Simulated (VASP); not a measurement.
**VRu under changes of volume**

One of the cells (13.818 Å³/atom); the others are scaled copies at fixed shape and fractional positions:

```
Ru V
1.0
     2.96350    0.00000    0.00000
     0.00000    2.96350    0.00000
     0.00000    0.00000    3.14670
Ru V
1 1
Direct
  0.00000 0.00000 0.00000
  0.50000 0.50000 0.50000
```

- Program: VASP 6.6.1
- Functional: PBE
- Potentials or basis: VASP PAW PBE potentials, release 64 (Ru_pv, V_sv)
- Cutoff: 520 eV
- k mesh: 9 × 9 × 9
- Occupations: fermi-dirac, width 0.05 eV
- Spin: collinear spin, ferromagnetic start
- Starting moments: [1.0, 2.0] μB

| volume (Å³/atom) | energy over the lowest point (meV/atom) | pressure (GPa) |
| --- | --- | --- |
| 12.734 | ? | ? |
| 13.005 | 19.19 | 12.3 |
| 13.276 | 3.57 | 6.4 |
| 13.818 | 0.00 | -3.8 |
| 14.089 | 10.20 | -8.1 |
| 14.360 | 27.28 | -12.0 |

What does the run at 12.734 Å³/atom give?

Energy over the lowest point 45.47 meV/atom; pressure 19.0 GPa.

Worked out: A Birch-Murnaghan fit of order 3 (a polynomial in V^(-2/3)) to the other rows has its minimum at 13.60 Å³/atom with B0 = V·E''(V) = 249 GPa and B' = 4.5 at fixed shape and positions, which overstates the stiffness. It gives 45.48 meV/atom at 12.734 Å³/atom, against the run's 45.47, and -dE/dV = 18.9 GPa, against 19.0.

Energies are extrapolated to zero smearing.

Cost: 6 timed runs behind this (PBE equation of state; inputs of 2 atoms) took 62 s to 1.7 min of wall time each (median 84 s), on one MPI rank of Intel Xeon Platinum 8488C (Sapphire Rapids). Launch command: `mpirun -np 1 vasp_std > vasp.out`. The hosts were shared, so the times are rough.
